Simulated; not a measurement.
**ZrVF₆: what symmetry allows forces and stress to be**

```xyz
8
Lattice="0.0000 4.1922 4.1922 4.2531 0.0000 4.1922 4.2531 4.1922 0.0000" Properties=species:S:1:pos:R:3 pbc="T T T"
Zr    0.0000    0.0000    0.0000
V     4.2531    4.1922    4.1922
F     4.2336    1.9141    4.2534
F     6.8867    4.1922    4.1922
F     4.2336    6.4703    4.1310
F     1.6195    4.1922    4.1922
F     4.2726    4.1310    1.9141
F     4.2726    4.2534    6.4703
```

Computed with DFT PBE, scalar-relativistic, plane waves, PAW.

Settings: cutoff 420 eV, Γ-centred mesh 6×6×6 on the computed 8-atom cell, Gaussian smearing of 0.02 eV; collinear spin from starting moments 0 2.4 0 0 0 0 0 0 μB.

This distorted cell has space group I-4, with 4 operations that respect the starting moments. Operations that also reverse all spins aren't counted, and can restrict forces and stress further.

Problem. Without a calculation: in which directions can each atom feel a force?

Solution. A force must be left unchanged by every operation that keeps its atom in place, so it lies in the space that those operations leave fixed. Atoms that the group maps onto each other feel forces of one size.
```tsv
atom	site symmetry	operations at the site	equivalent to atom	allowed force (Cartesian)
Zr1	-4..	4	1	none
V2	-4..	4	2	none
F3	1	1	3	any direction
F4	2..	2	4	along (1.00, 0.00, 0.00)
F5	1	1	3	any direction
F6	2..	2	4	along (1.00, 0.00, 0.00)
F7	1	1	3	any direction
F8	1	1	3	any direction
```

That leaves 4 independent force components of 24. A relaxation in this cell that keeps the symmetry moves the atoms in these directions alone.

Problem. And the stress tensor?

Solution. It must be invariant under the point group, which leaves 2 independent components: yz, xz, xy vanish; yy = zz.

Problem. Do the computed values obey this?

Solution. Yes. Forces (eV/Å):
```
Zr1   0.000   0.000   0.000
V2    0.000   0.000   0.000
F3    0.009   5.159   0.085
F4  -20.826   0.000   0.000
F5    0.009  -5.159  -0.085
F6   20.826   0.000   0.000
F7   -0.009  -0.085   5.159
F8   -0.009   0.085  -5.159
```

Stress (GPa, compression positive, xx yy zz yz xz xy): 65.43 9.98 9.98 0.00 0.00 0.00. The program imposes the same operations on density, forces and stress, so this confirms the analysis and is no independent test of the calculation.

The cell holds one magnetic atom, so it can only be ferromagnetic; an antiferromagnetic order may lie lower. Some atoms are far too close here, so the PAW spheres overlap strongly and the numbers are rough.

Cost: 1 run of about 1.6 core-minutes, on Arm Neoverse V1 (shared hosts).